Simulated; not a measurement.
V, bcc: geometry optimisation

All numbers below come from DFT, BLYP, plane waves (420 eV) with PAW, scalar-relativistic. (PAW data from PBE, frozen cores regenerated.)

k-point mesh 15×15×15, Fermi-Dirac smearing 0.05 eV, starting moments 1.00 μB. Cell and atoms relax.

Starting structure:

```
CELL_PARAMETERS angstrom
-1.51200 1.51200 1.51200
1.51200 -1.51200 1.51200
1.51200 1.51200 -1.51200
ATOMIC_POSITIONS crystal
V 0.00000 0.00000 0.00000
```

The pressure at the start is 0.1 GPa. By how much does the volume change?

From 13.83 to 13.84 Å³ per atom, 0.1 %. The final cell has a = 3.025 Å.

How much energy does the relaxation gain?

0.0 meV per atom.

Path of the relaxation (the plane waves are chosen anew near the end, which can shift the energy a little):

```tsv
step	E − E(final) (meV/atom)	V (Å³/atom)	P (GPa)	max force (eV/Å)
0	0.01	13.827	0.12	0.000
1	0.01	13.837	-0.02	0.000
2	0.00	13.837	-0.01	0.000
```

Which magnetic state does it end in?

non-magnetic.

Cost: a run of the BLYP relaxation behind this took 3.9 s of wall time on 4 threads (processor not recorded). The program was a development build.
